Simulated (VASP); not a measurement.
# How much does the functional matter? Optical spectrum of independent particles, compounds in the CsCl structure

VASP 6.6.1; each system has one starting cell and one k mesh. ENCUT: 260 to 580 eV.

LDA runs on LDA potentials, the others on PBE ones.

ε at zero frequency, electronic:

| System | k mesh | LDA | PBE | PBEsol | TB-mBJ | r2SCAN |
|---|---|---|---|---|---|---|
| NaH | 12 × 12 × 12 | 3.75 | 3.42 | 3.58 | 2.09 | 3.04 |
| LiF | 10 × 10 × 10 | 2.21 | 2.15 | 2.18 | 1.70 | 2.01 |
| KF | 8 × 8 × 8 | 2.26 | 2.19 | 2.22 | 1.82 | 2.07 |
| AgCl | 10 × 10 × 10 | 6.43 | 5.88 | 6.21 | 3.72 | 4.98 |
| TlCl | 12 × 12 × 12 | 6.14 | 5.71 | 5.95 | 4.34 | 5.08 |
| KI | 10 × 10 × 10 | 3.78 | 3.61 | 3.69 | 2.92 | 3.29 |
| CsI | 12 × 12 × 12 | 3.82 | 3.65 | 3.74 | 3.09 | 3.35 |

LDA above PBE for every system; PBEsol above PBE for every system; TB-mBJ below PBE for every system; r2SCAN below PBE for every system.

Refractive index at 1064 nm:

| System | k mesh | LDA | PBE | PBEsol | TB-mBJ | r2SCAN |
|---|---|---|---|---|---|---|
| NaH | 12 × 12 × 12 | 1.97 | 1.88 | 1.92 | 1.45 | 1.76 |
| LiF | 10 × 10 × 10 | 1.49 | 1.47 | 1.48 | 1.30 | 1.42 |
| KF | 8 × 8 × 8 | 1.51 | 1.48 | 1.49 | 1.35 | 1.44 |
| AgCl | 10 × 10 × 10 | 2.64 | 2.50 | 2.58 | 1.95 | 2.27 |
| TlCl | 12 × 12 × 12 | 2.55 | 2.44 | 2.50 | 2.11 | 2.29 |
| KI | 10 × 10 × 10 | 1.97 | 1.92 | 1.94 | 1.72 | 1.83 |
| CsI | 12 × 12 × 12 | 1.98 | 1.93 | 1.96 | 1.77 | 1.84 |

LDA above PBE for every system; PBEsol above PBE for every system; TB-mBJ below PBE for every system; r2SCAN below PBE for every system.

Limits: The pull between electron and hole is left out; the onset follows the functional's gap, which semilocal functionals make too small; not each of these compounds or elements is stable in this structure; spin-orbit coupling is left out, which matters most with heavy elements; the meshes are coarse for spectra: peaks stand apart that denser ones merge, and ε at zero frequency can come out too high, most of all with small gaps.

## Input for KF under TB-mBJ

INCAR.step1:
```
PREC = Accurate ; ENCUT = 460
ISMEAR = 0 ; SIGMA = 0.02
EDIFF = 1E-5 ; LASPH = T
KPAR = 4 ; LWAVE = T
LCHARG = F ; NBANDS = 24
```

INCAR.step2, as INCAR.step1 but for:
```
- EDIFF = 1E-5
+ EDIFF = 1E-7
+ LOPTICS = T
+ ALGO = Normal
+ NEDOS = 2000
+ CSHIFT = 0.1
+ METAGGA = MBJ
+ ISTART = 1
```

KPOINTS:
```
k-points
0
Gamma
  8 8 8
```

POSCAR:
```
KF
1.0
    3.2589550000      0.0000000000      0.0000000000
    0.0000000000      3.2589550000      0.0000000000
    0.0000000000      0.0000000000      3.2589550000
K F
1 1
Direct
    0.0000000000      0.0000000000      0.0000000000
    0.5000000000      0.5000000000      0.5000000000
```

Commands (each step's output is kept before the next begins):
```
cat potpaw_PBE.64/K_sv/POTCAR potpaw_PBE.64/F/POTCAR > POTCAR
cp INCAR.step1 INCAR
mpirun -np 4 vasp_std > vasp.out
cp INCAR.step2 INCAR
mpirun -np 4 vasp_std > vasp.out
```

Cost: 35 timed runs behind this (inputs of 2 atoms) took 3.2 to 91 s of wall time each (median 9.1 s), on 4 MPI ranks of various AMD EPYC and Intel Xeon processors. The hosts were shared, so the times are rough.
